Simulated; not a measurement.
# YbAs (Fm-3m): equation of state, part 2 of 2

Earlier steps stand in the parts before.

## Step 5: Single point, PBE, collinear spin, ferromagnetic start, 23.12 Å³/atom

File input.yaml:

```yaml
crystal:
  lattice:
    - [0.0, 2.849, 2.849]
    - [2.849, 0.0, 2.849]
    - [2.849, 2.849, 0.0]
  atoms:
    - { symbol: Yb, position: [0.0, 0.0, 0.0], spin: 1.0 }
    - { symbol: As, position: [0.5, 0.5, 0.5] }
hamiltonian:
  xc: pbe
  pseudopotentials: { kind: paw }
magnetization:
  spin_polarized: true
kpoints:
  mp_grid: { grid: [8, 8, 8] }
scf:
  occupations: { method: fermi_dirac, width: 0.05 }
output:
  forces: true
  stress: true
  eigenvalues: true
  write_density: true
  write_potential: true
  elf: true
  volumetric_format: npy
```

Potentials or basis: built-in PAW.

On the command line:

```
> dft run input.yaml --threads 2 --pin off --max-ram 5120MiB --backend cpu --events-out ev --progress --plain --runs-dir out
```

The program printed:

```text
Warning: where an SCF of this run starts from atoms to list the orders of its open shells, Yb (site 0, from 0) starts with 0.44 μB on its 4f shell and 0.44 μB on its 5d shell, in the place of the 1.00 μB that the deck gives it: its open shells can hold no more by Hund's first rule. To start from spheres of the given moment, type scf.initial_density.shell_occupations: []
Warning: RAYON_NUM_THREADS=2 ignored (pool sized by the plan → 2); use --threads N
Engine: dft, aarch64-unknown-linux-gnu
Pseudopotentials: kind: paw
Pseudopotential: Yb, paw, valence charge 24, recommended cutoff 420 eV (normal), Yb.paw
Pseudopotential: As, paw, valence charge 15, recommended cutoff 420 eV (normal), As.paw
Functional definition: PBE
  parameter kappa = 0.804
  parameter beta = 0.06672455060314922
  exchange = pbe_x(kappa = kappa, mu = beta*pi^2/3)
  correlation = pbe_c(beta = beta)
Crystal: 2 atoms, lattice volume = 46.250 Å³
Basis set: ecut = 420 eV, 893 PW (Γ), exchange–correlation on 54×54×54 points (8 copies of the dense FFT grid, shifted against one another)
Bands: 24, of which v1, the nominal top of the filled ones, is band 20 counted from 1 (19 counted from 0)
Symmetry: 48 space group operations
Space group: Fm-3m (ITA 225), of the structure as read, at distance tolerance 3.6e-5 Å
Magnetic group: BNS 225.116 (UNI 1618), of the structure as read, at distance tolerance 3.6e-5 Å
k-points: 29 of 512
Non-local potential: Yb, projectors of the file, l = 0: 3, l = 1: 2, l = 2: 2, l = 3: 3
Non-local potential: As, projectors of the file, l = 0: 2, l = 1: 2, l = 2: 3, l = 3: 1
PAW form: soft (Blöchl's): semilocal exchange-correlation on the pseudo side does not see the compensation charge
PAW one-centre angular grid: Yb, 590 points (default); XC on 64 Gauss nodes
PAW one-centre angular grid: As, 590 points (default); XC on 64 Gauss nodes
Initial density: superposition of atomic densities (chi_scale 0.1, normalization cell)
Starting moments: Σ|m| = 1 μB on 1 of 2 sites
Initial wavefunctions: pseudopotential atomic-orbital guess
Functional: x = pbe(κ = 0.804, μ = 0.2195149727645171), c = pbe(β = 0.06672455060314922)
iter 1 solved again at ethr=2.65e-3 eV; its pass at ethr=3.10e-3 eV (dr2=1.03e0 eV) is discarded
SCF iter   1: F=—  HF=-18653.491482 eV  |F-HF|=—  |Δ(HF+E_count)|=         —  Δρ=3.87e-2 (↑3.87e-2 ↓1.44e-2)  dr2=1.04e0  dr2_m=1.63e-1  M=0.251 μB ∫|m|=0.251 μB  β_m=0.30  ethr=2.65e-3  ⟨swp⟩=1.0  Hψ=7761  notcnv=0
Mixer restart at iter 1: flushing history
preconditioner: auto → Kerker (q_TF=auto, 2.652 Å⁻¹)  [metal: Δε(μ)=0.009 eV  Ē_g=11.080 eV  σ=0.050 eV  W_gap=0.05  n_scr=14 (ndim 8)  ℏωp=28.4 eV  f_vac=0.000  D(μ)=3.43/eV (n_scr^D=50)]
spin=Collinear: Kerker preconditioning applied to the charge; magnetization (m = ρ↑ − ρ↓) channel mixes plain (no charge-response kernel on spin).
SCF iter   2: F=—  HF=-18653.481670 eV  |F-HF|=—  |Δ(HF+E_count)|=   9.81e-3  Δρ=2.35e-2 (↑2.35e-2 ↓1.38e-2)  dr2=4.02e-1  dr2_m=9.62e-2  M=0.219 μB ∫|m|=0.220 μB  β_m=0.45  ethr=2.65e-3  ⟨swp⟩=2.9  Hψ=2263  notcnv=0
SCF iter   3: F=—  HF=-18653.446260 eV  |F-HF|=—  |Δ(HF+E_count)|=   3.54e-2  Δρ=1.75e-2 (↑1.75e-2 ↓7.13e-3)  dr2=3.03e-1  dr2_m=2.23e-2  M=0.187 μB ∫|m|=0.187 μB  β_m=0.46  ethr=1.03e-3  ⟨swp⟩=2.4  Hψ=2716  notcnv=0  defer=2
SCF iter   4: F=—  HF=-18653.400644 eV  |F-HF|=—  |Δ(HF+E_count)|=   4.56e-2  Δρ=2.74e-3 (↑2.43e-3 ↓2.74e-3)  dr2=1.13e-2  dr2_m=5.73e-4  M=0.113 μB ∫|m|=0.113 μB  β_m=0.61  ethr=7.77e-4  ⟨swp⟩=3.0  Hψ=2760  notcnv=0  defer=2
SCF iter   5: F=—  HF=-18653.402126 eV  |F-HF|=—  |Δ(HF+E_count)|=   1.48e-3  Δρ=2.77e-3 (↑1.21e-3 ↓2.77e-3)  dr2=3.33e-3  dr2_m=3.42e-4  M=0.087 μB ∫|m|=0.087 μB  β_m=0.80  ethr=2.89e-5  ⟨swp⟩=2.4  Hψ=3357  notcnv=0  defer=2
SCF iter   6: F=—  HF=-18653.408071 eV  |F-HF|=—  |Δ(HF+E_count)|=   5.94e-3  Δρ=2.67e-3 (↑1.06e-3 ↓2.67e-3)  dr2=1.40e-3  dr2_m=1.44e-3  M=0.063 μB ∫|m|=0.063 μB  β_m=0.90  ethr=8.54e-6  ⟨swp⟩=2.1  Hψ=2485  notcnv=0  defer=2
SCF iter   7: F=—  HF=-18653.408925 eV  |F-HF|=—  |Δ(HF+E_count)|=   8.54e-4  Δρ=1.57e-3 (↑1.21e-3 ↓1.57e-3)  dr2=1.66e-4  dr2_m=8.06e-4  M=0.042 μB ∫|m|=0.042 μB  β_m=0.77  ethr=3.58e-6  ⟨swp⟩=2.0  Hψ=2532  notcnv=0  defer=2
SCF iter   8: F=—  HF=-18653.408843 eV  |F-HF|=—  |Δ(HF+E_count)|=   8.25e-5  Δρ=4.93e-4 (↑4.93e-4 ↓2.71e-4)  dr2=2.49e-4  dr2_m=7.40e-6  M=0.005 μB ∫|m|=0.005 μB  β_m=0.85  ethr=4.26e-7  ⟨swp⟩=3.0  Hψ=3352  notcnv=0  defer=2
SCF iter   9: F=—  HF=-18653.408855 eV  |F-HF|=—  |Δ(HF+E_count)|=   1.29e-5  Δρ=2.19e-4 (↑2.19e-4 ↓1.70e-4)  dr2=6.91e-5  dr2_m=2.99e-7  M=0.002 μB ∫|m|=0.002 μB  β_m=0.80  ethr=4.26e-7  ⟨swp⟩=2.1  Hψ=2896  notcnv=0  defer=2
SCF iter  10: F=—  HF=-18653.408899 eV  |F-HF|=—  |Δ(HF+E_count)|=   4.38e-5  Δρ=7.15e-5 (↑7.15e-5 ↓4.52e-5)  dr2=8.01e-6  dr2_m=1.08e-7  M=0.001 μB ∫|m|=0.001 μB  β_m=0.90  ethr=1.77e-7  ⟨swp⟩=2.1  Hψ=2523  notcnv=0  defer=2
SCF iter  11: F=—  HF=-18653.408907 eV  |F-HF|=—  |Δ(HF+E_count)|=   7.47e-6  Δρ=5.50e-5 (↑5.50e-5 ↓2.60e-5)  dr2=1.47e-6  dr2_m=5.61e-7  M=0.001 μB ∫|m|=0.001 μB  β_m=0.95  ethr=2.05e-8  ⟨swp⟩=2.0  Hψ=2528  notcnv=0  defer=2
SCF iter  12: F=—  HF=-18653.408905 eV  |F-HF|=—  |Δ(HF+E_count)|=   1.57e-6  Δρ=5.29e-5 (↑5.29e-5 ↓1.34e-5)  dr2=7.45e-7  dr2_m=4.41e-7  M=-0.001 μB ∫|m|=0.001 μB  β_m=0.98  ethr=3.76e-9  ⟨swp⟩=2.5  Hψ=2723  notcnv=0  defer=2
SCF iter  13: F=—  HF=-18653.408906 eV  |F-HF|=—  |Δ(HF+E_count)|=   1.24e-6  Δρ=1.15e-5 (↑1.15e-5 ↓3.15e-6)  dr2=8.68e-8  dr2_m=9.61e-9  M=-0.000 μB ∫|m|=0.000 μB  β_m=0.99  ethr=1.91e-9  ⟨swp⟩=2.1  Hψ=2518  notcnv=0  defer=2
SCF iter  14: F=—  HF=-18653.408906 eV  |F-HF|=—  |Δ(HF+E_count)|=   1.78e-7  Δρ=1.19e-5 (↑1.19e-5 ↓7.96e-6)  dr2=7.50e-9  dr2_m=4.13e-8  M=-0.000 μB ∫|m|=0.000 μB  β_m=0.96  ethr=2.23e-10  ⟨swp⟩=2.1  Hψ=2603  notcnv=0  defer=2
iter 15 did not close the SCF: its close was put off for a magnetic moment that had not settled (scf_convergence_deferred on its scf_iter line)
SCF iter  15: F=-18653.408906 eV  HF=-18653.408906 eV  |F-HF|=4.47e-8  |Δ(HF+E_count)|=   1.15e-8  Δρ=5.19e-6 (↑5.19e-6 ↓4.12e-6)  dr2=3.78e-8  dr2_m=1.27e-10  M=-0.000 μB ∫|m|=0.000 μB  β_m=0.87  ethr=1.92e-11  ⟨swp⟩=6.4  Hψ=9706  notcnv=0
SCF iter  16: F=-18653.408906 eV  HF=-18653.408906 eV  |F-HF|=1.70e-8  |Δ(HF+E_count)|=   1.79e-9  Δρ=3.00e-6 (↑2.44e-6 ↓3.00e-6)  dr2=1.32e-8  dr2_m=3.53e-11  M=-0.000 μB ∫|m|=0.000 μB  ethr=1.92e-11  ⟨swp⟩=5.8  Hψ=8923  notcnv=0
SCF 1 converged in 16 iterations: F = -18653.408906 eV  dr2 = 1.32e-8
WARN: the starting moments were not kept: the SCF closed with an absolute magnetisation of 4.8e-5 μB, where they sum to 1 μB in size (1 site). That is at most 0.1 of that sum. Measured as dr2_m measures the in/out step, that magnetisation stands 4.6e-9 eV from none, at or under the dr2_threshold of 1.0e-7 eV: it is no larger than a step whose dr2_m would equal this threshold. The system may hold no moment; this SCF shows only that its start led to no more than that. To try another start: raise the starting moments (crystal.atoms[].spin, magnetization.per_species, magnetization.initial_magnetization, or on a non-collinear deck that types none of these the spinor_matrix: blocks that start its atoms; where the total moment is fixed, keep their sum and leave initial_magnetization as it is; typed ones take the place of any that the run laid by itself, positive ones on a crystal's lanthanoids without a Hubbard term where scf.initial_density.shell_occupations: [] is typed) or, if the notice of its spin-set hold's release reads "site moments contracting" or "site moments show no strong build", lengthen the hold (scf.mixing.spin_hold: { on: { confirm: 4 } }). Each may lead to a state that holds a moment. A second SCF, from the converged charge density, with the starting moments and any scf.initial_density.shell_occupations laid on it anew, would have followed, and was not run: the deck does not ask for one (magnetization.retry_lost_moments is false, the default). To let it run, set magnetization.retry_lost_moments: true and run the deck again, where that key's refused combinations let it; where memory then withholds it, that run's warning says so.
SCF converged after 16 iterations
Magnetization: -0.0000 μB (19.5000 up, 19.5000 down)
Absolute magnetization: 0.0000 μB (∫|ρ↑−ρ↓|, with the PAW one-centre terms)
Spin contamination: 0.0000 ħ² per cell (⟨S²⟩ above its minimum at these occupations)
Per-site moments (μB) at R_I (Å): [(-4.487942075082094e-5, 1.1752125), (-2.124117692633852e-6, 1.1752125)]
Free energy (F): -18653.408906 eV
Harris-Foulkes:  -18653.408906 eV  (|F-HF|=1.70e-8)
Internal energy: -18653.377852 eV  (E = F + TS)
E sigma→0 (E₀):  -18653.393379 eV
Entropy (-TS):   -0.031054 eV (-15.527 meV/atom)
Fermi energy:    12.341379 eV
--- Per-component energies (eV) ---
  E_band       = -134.550874
  E_kinetic    = 468.573772
  E_local      = -7306.974990  (includes V_loc(G=0)·N_el)
  E_nonlocal   = -141.356886
  E_hartree    = 3383.719749
  E_xc         = -248.188314
  E_vxc        = -290.114562  (∫ρ·V_xc dr)
  E_paw        = -9177.315153  (= ΣΔE_a)
  E_vpaw       = 367.871969  (= ΣTr[D̂ρ^β])
  E_aug_tail   = 0.000011  (compensation charges beyond the density's cutoff)
  E_ewald      = -5631.836041
  E_smearing   = -0.031054  (= −TS)
  E_closure    = -0.000000  (closes the sum)
  Σ components = -18653.408906   (vs F -18653.408906, Δ=0.00e0)
--- Forces (eV/Å), atoms counted from 1 ---
  atom   1  Yb    -0.00000000     0.00000000     0.00000000
  atom   2  As     0.00000000    -0.00000000     0.00000000
  max |Σ_I F_I| component: 7.23e-31 eV/Å
--- Stress (GPa, compression-positive) ---
        3.652239      -0.000000       0.000000
       -0.000000       3.652239      -0.000000
        0.000000       0.000000       3.652239
  P = ⅓ Tr σ = 3.6522 GPa (36.522 kbar)
--- Band table (eV; the first three rows and the last of 58) ---
  k-point 0 ↑: bands = ["-38.6643", "-21.7514", "-21.7514", "-21.7368", "-21.7368", "-21.7368", "-10.8353", "-10.8353", "-10.8353", "1.5459", "11.6318", "11.6318", "11.6318", "11.9829", "12.0218", "12.0218", "12.0218", "13.9231", "13.9231", "13.9231", "15.2386", "15.2386", "15.2386", "16.2636"]
  k-point 1 ↑: bands = ["-38.6635", "-21.7516", "-21.7516", "-21.7368", "-21.7367", "-21.7367", "-10.8651", "-10.8369", "-10.8369", "1.7383", "11.3941", "11.6102", "11.6102", "11.9857", "12.0104", "12.0104", "12.0222", "12.7578", "13.2401", "13.2401", "15.5160", "15.5947", "15.5947", "17.1981"]
  k-point 2 ↑: bands = ["-38.6616", "-21.7520", "-21.7520", "-21.7366", "-21.7363", "-21.7363", "-10.9358", "-10.8409", "-10.8409", "2.2540", "10.1869", "11.5122", "11.5122", "11.9822", "11.9862", "11.9862", "12.0232", "12.1079", "12.4164", "12.4164", "15.7593", "16.3683", "16.3683", "19.0102"]
  k-point 28 ↓: bands = ["-38.6574", "-21.7518", "-21.7506", "-21.7362", "-21.7362", "-21.7350", "-10.9458", "-10.9458", "-10.9021", "3.0100", "10.4331", "10.5084", "10.5084", "11.9431", "11.9431", "11.9694", "11.9760", "11.9760", "12.0547", "12.1120", "16.6956", "16.6956", "17.2374", "19.2934"]
```

rho_z.tsv:

```text
# z_ang	rho[e/angstrom^3]	rho_spin[e/angstrom^3]
# format = dft-planar-average/11
# lattice	0.000000000	2.849000000	2.849000000
# lattice	2.849000000	0.000000000	2.849000000
# lattice	2.849000000	2.849000000	0.000000000
# sites	2
# site	70	0.000000000	0.000000000	0.000000000
# site	33	2.849000000	2.849000000	2.849000000
0.000000	1.910090e0	-4.840601e-6
0.149226	1.782159e0	-4.450796e-6
0.298451	1.454821e0	-3.446289e-6
0.447677	1.057591e0	-2.226510e-6
0.596903	7.114416e-1	-1.194721e-6
0.746129	4.743548e-1	-5.501757e-7
[... 19 lines left out ...]
3.730643	1.454821e0	-3.446289e-6
3.879869	1.782159e0	-4.450796e-6
```

Wall time 5.1 s (2 threads of Arm Neoverse V1, shared host); peak memory 0.4 GiB.

Results:

```yaml
Free_energy: -18653.4089 eV
Pressure: 3.7 GPa
Band_gap_on_the_k_mesh: none (metal or under the smearing width)
Net_moment: 0.00 μB per cell
Absolute_moment: 0.00 μB per cell
```

Caveat: spin-orbit coupling is left out, which moves the levels of the heavy elements; without U or exact exchange the f levels are misplaced, which can shift volumes; the starting moments weren't kept.

## Step 6: Single point, PBE, collinear spin, ferromagnetic start, 23.59 Å³/atom (volume scaled by 1.02)

input.yaml: that of step 5 with these lines changed.

```diff
@@ -2,5 +2,5 @@
   lattice:
-    - [0.0, 2.849, 2.849]
-    - [2.849, 0.0, 2.849]
-    - [2.849, 2.849, 0.0]
+    - [0.0, 2.8678680995, 2.8678680995]
+    - [2.8678680995, 0.0, 2.8678680995]
+    - [2.8678680995, 2.8678680995, 0.0]
   atoms:
@@ -21,5 +21 @@
   eigenvalues: true
-  write_density: true
-  write_potential: true
-  elf: true
-  volumetric_format: npy
```

Potentials or basis: built-in PAW.

On the command line:

```
> dft run input.yaml --threads 2 --pin off --max-ram 5120MiB --backend cpu --events-out ev --progress --plain --runs-dir out
```

Run time: 3.7 s. Hardware: 2 threads of Arm Neoverse V1, shared host; peak memory 0.36 GiB.

Results (log left out):

- Free energy: -18653.4259 eV
- Pressure: 2.3 GPa
- Band gap on the k mesh: none (metal or under the smearing width)
- Net moment: 0.00 μB per cell
- Absolute moment: 0.00 μB per cell

Caveat: spin-orbit coupling is left out, which moves the levels of the heavy elements; without U or exact exchange the f levels are misplaced, which can shift volumes; the starting moments weren't kept.

## Step 7: Single point, PBE, collinear spin, ferromagnetic start, 24.05 Å³/atom (volume scaled by 1.04)

input.yaml: that of step 6 with these lines changed.

```diff
@@ -2,5 +2,5 @@
   lattice:
-    - [0.0, 2.8678680995, 2.8678680995]
-    - [2.8678680995, 0.0, 2.8678680995]
-    - [2.8678680995, 2.8678680995, 0.0]
+    - [0.0, 2.8864911415, 2.8864911415]
+    - [2.8864911415, 0.0, 2.8864911415]
+    - [2.8864911415, 2.8864911415, 0.0]
   atoms:
```

On the command line:

```
> dft run input.yaml --threads 2 --pin off --max-ram 5120MiB --backend cpu --events-out ev --progress --plain --runs-dir out
```

Wall time 3.8 s (2 threads of Arm Neoverse V1, shared host); peak memory 0.36 GiB.

It converged, with:

- Free energy: -18653.4354 eV
- Pressure: 1.0 GPa
- Band gap on the k mesh: none (metal or under the smearing width)
- Net moment: 0.00 μB per cell
- Absolute moment: 0.00 μB per cell

Caveat: spin-orbit coupling is left out, which moves the levels of the heavy elements; without U or exact exchange the f levels are misplaced, which can shift volumes; the starting moments weren't kept.

## Step 8: Single point, PBE, collinear spin, ferromagnetic start, 24.51 Å³/atom (volume scaled by 1.06)

input.yaml: that of step 7 with these lines changed.

```diff
@@ -2,5 +2,5 @@
   lattice:
-    - [0.0, 2.8864911415, 2.8864911415]
-    - [2.8864911415, 0.0, 2.8864911415]
-    - [2.8864911415, 2.8864911415, 0.0]
+    - [0.0, 2.9048769311, 2.9048769311]
+    - [2.9048769311, 0.0, 2.9048769311]
+    - [2.9048769311, 2.9048769311, 0.0]
   atoms:
```

On the command line:

```
> dft run input.yaml --threads 2 --pin off --max-ram 5120MiB --backend cpu --events-out ev --progress --plain --runs-dir out
```

Wall time 3.8 s (2 threads of Arm Neoverse V1, shared host); peak memory 0.37 GiB.

It converged, with:

```
Free energy            : -18653.4379 eV
Pressure               : -0.1 GPa
Band gap on the k mesh : none (metal or under the smearing width)
Net moment             : 0.00 μB per cell
Absolute moment        : 0.00 μB per cell
```

Caveat: spin-orbit coupling is left out, which moves the levels of the heavy elements; without U or exact exchange the f levels are misplaced, which can shift volumes; the starting moments weren't kept.

## Step 9: Equation of state, PBE, collinear spin, ferromagnetic start

Potentials or basis: built-in PAW.

This step only gathers the single runs of the series.

Results:

| Quantity | Value |
| --- | --- |
| Equilibrium volume | 24.46 Å³/atom (rough: see the caveat) |
| Bulk modulus | 58 GPa (rough) |

Energy against volume, from the lowest point:
| volume (Å³/atom) | energy (meV/atom) |
| --- | --- |
| 21.737 | 66.98 |
| 22.200 | 44.54 |
| 22.662 | 27.20 |
| 23.125 | 14.49 |
| 23.587 | 5.97 |
| 24.050 | 1.26 |
| 24.512 | 0.00 |

Caveat: the minimum lies near or beyond the end of the volumes run; spin-orbit coupling is left out, which moves the levels of the heavy elements; without U or exact exchange the f levels are misplaced, which can shift volumes. The state reached can hang on the start; a lower one may exist.
